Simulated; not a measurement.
WS2: relaxation of cell and atoms with PBE

Slab: WS2, a slab with vacuum.

```xyz
12
Lattice="3.1831 0.0000 0.0000 -1.5916 2.7567 0.0000 0.0000 0.0000 35.1806" Properties=species:S:1:pos:R:3 pbc="T T T"
W     0.0000    1.8378   20.8380
W     0.0000    1.8378    7.8593
W     1.5916    0.9189   27.3212
W     1.5916    0.9189   14.3425
S     0.0000    1.8378   28.8885
S     0.0000    1.8378   15.9024
S     1.5916    0.9189   22.3967
S     1.5916    0.9189    9.4193
S     0.0000    1.8378   25.7613
S     0.0000    1.8378   12.7839
S     1.5916    0.9189   19.2781
S     1.5916    0.9189    6.2921
```

```yaml
Program: an electronic-structure code
Task: relaxation of cell and atoms
Functional: PBE
Potentials_or_basis: built-in PAW
Cutoff: "420 eV (not typed: the program's choice for these potentials)"
k_mesh: 10 × 10 × 1
Occupations: fermi-dirac, width 0.05 eV
Spin: no spin polarisation
```

```
Relaxed volume                         : 27.75 Å³/atom
Relaxed cell                           : a = 3.188 Å, b = 3.188 Å, c = 37.834 Å, α = 90.00°, β = 90.00°, γ = 120.00°
Space group after relaxing (to 0.05 Å) : P-3m1 (No. 164)
Energy gained by relaxing              : 5.1 meV/atom
Ionic steps                            : 10
Band gap on the k mesh                 : 1.83 eV, indirect (least direct gap 2.14 eV)
```

Step by step:
```tsv
step	energy change (eV)	largest force (eV/Å)	volume (Å³)
1	0.0000	0.2322	308.70
2	-0.0398	0.0648	317.91
3	-0.0505	0.0605	321.47
4	-0.0541	0.0974	329.75
5	-0.0570	0.0251	329.74
6	-0.0573	0.0055	331.14
7	-0.0573	0.0025	332.50
8	-0.0573	0.0017	332.83
9	-0.0573	0.0007	332.96
10	-0.0613	0.0011	332.96
```

Final structure:
```
W S
1.0
     3.18782    0.00000    0.00000
    -1.59391    2.76073    0.00000
     0.00000    0.00000   37.83356
W S
4 8
Cartesian
  0.0000 1.8405 22.6056
  0.0000 1.8405 7.8357
  1.5939 0.9202 29.9979
  1.5939 0.9202 15.2279
  0.0000 1.8405 31.5689
  0.0000 1.8405 16.7990
  1.5939 0.9202 24.1767
  1.5939 0.9202 9.4068
  0.0000 1.8405 28.4268
  0.0000 1.8405 13.6569
  1.5939 0.9202 21.0346
  1.5939 0.9202 6.2646
```

Levels at points of the mesh, in eV from the valence-band top:
```
            k point  band 50  band 51  band 52  band 53  band 54  band 55
 (0.00, 0.00, 0.00)    -0.23    -0.10     0.00     2.72     2.72     2.72
(0.00, -0.50, 0.00)    -1.07    -1.07    -1.06     2.67     2.68     2.68
```

It took 2.6 min on 4 threads of Intel(R) Xeon(R) Processor @ 2.50GHz (Skylake/Cascade Lake), with other jobs on the host, peak memory 1 GiB.

Caveat: the plane-wave basis is chosen anew once the cell has moved, so the energies of steps on either side of that aren't comparable; spin-orbit coupling is left out, which moves the levels of the heavy elements.
